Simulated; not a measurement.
**How far is PAW off for Ta2C?**

```yaml
crystal:
  lattice:
    - [3.10590, 0.00000, 0.00000]
    - [-1.55295, 2.68979, 0.00000]
    - [0.00000, 0.00000, 4.94640]
  atoms:
    - { symbol: Ta, position: [0.33333, 0.66667, 0.25201] }
    - { symbol: Ta, position: [0.66667, 0.33333, 0.74799] }
    - { symbol: C, position: [0.00000, 0.00000, 0.00000] }
```

Atom numbers follow the list: Ta1, Ta2, C3.

The geometry is COD entry 8101059, unchecked; take it as a test cell.

Spin–orbit coupling is left out, though it moves levels of the heavy atoms by tenths of an eV or more.

All numbers are computed: DFT, LDA, PAW with the program's default frozen-core files, scalar-relativistic; DFT, LDA, all-electron PAW with datasets made for the crystal, scalar-relativistic; DFT, LDA, all-electron LAPW, scalar-relativistic.

For PAW: a Γ-centred 15×15×8 k mesh, Fermi–Dirac smearing of 0.03 eV, cutoff 420 eV, no spin polarisation; the PAW files were made with PBE, and the program remakes their frozen cores for this functional. The crystal-made all-electron datasets (AE datasets) take a cutoff of 460 eV at this cell. LAPW targets a basis error of 1 meV/atom. The runs share mesh, smearing and spin set-up. Plane-wave (PAW) pressures include the program's estimate of the Pulay term.

Stress and pressure are positive in compression.

No spin–orbit coupling: at heavy atoms the gradients can be off by tens of per cent for that reason.

In a metal, gradients converge slowly with the k mesh: the values move by tens of per cent from one mesh to another, at times in sign, so only the comparison on one mesh counts.

Levels count from the Fermi level.

```
                                               quantity     PAW  AE datasets    LAPW
                                         pressure (GPa)   -8.32        -8.40   -8.39
                                        stress xx (GPa)   -8.05        -8.11   -8.11
                                        stress zz (GPa)   -8.85        -8.96   -8.96
                                 force on Ta1, z (eV/Å)  -0.083       -0.088  -0.088
                         highest filled level at Γ (eV)  -0.025       -0.027  -0.026
                           lowest empty level at Γ (eV)   0.490        0.488   0.488
                         highest filled level at K (eV)  -1.739       -1.737  -1.737
                           lowest empty level at K (eV)   2.549        2.548   2.548
                         highest filled level at L (eV)  -0.936       -0.932  -0.932
                           lowest empty level at L (eV)   1.554        1.550   1.551
largest principal field gradient Vzz at Ta1 (10²¹ V/m²)   -8.34        -8.19       –
```

PAW's pressure differs from the LAPW value by +0.08 GPa.

Cost: 3 timed runs behind this (inputs of 3 atoms) needed 36 s to 3.3 min of wall time each, on one thread of Arm Neoverse V2. Launch command: `dft run input.yaml --threads 1 --pin off --max-ram 4096MiB --backend cpu --events-out ev --progress --plain --runs-dir out`. The hosts were shared, so the times are rough. The program was a development build.
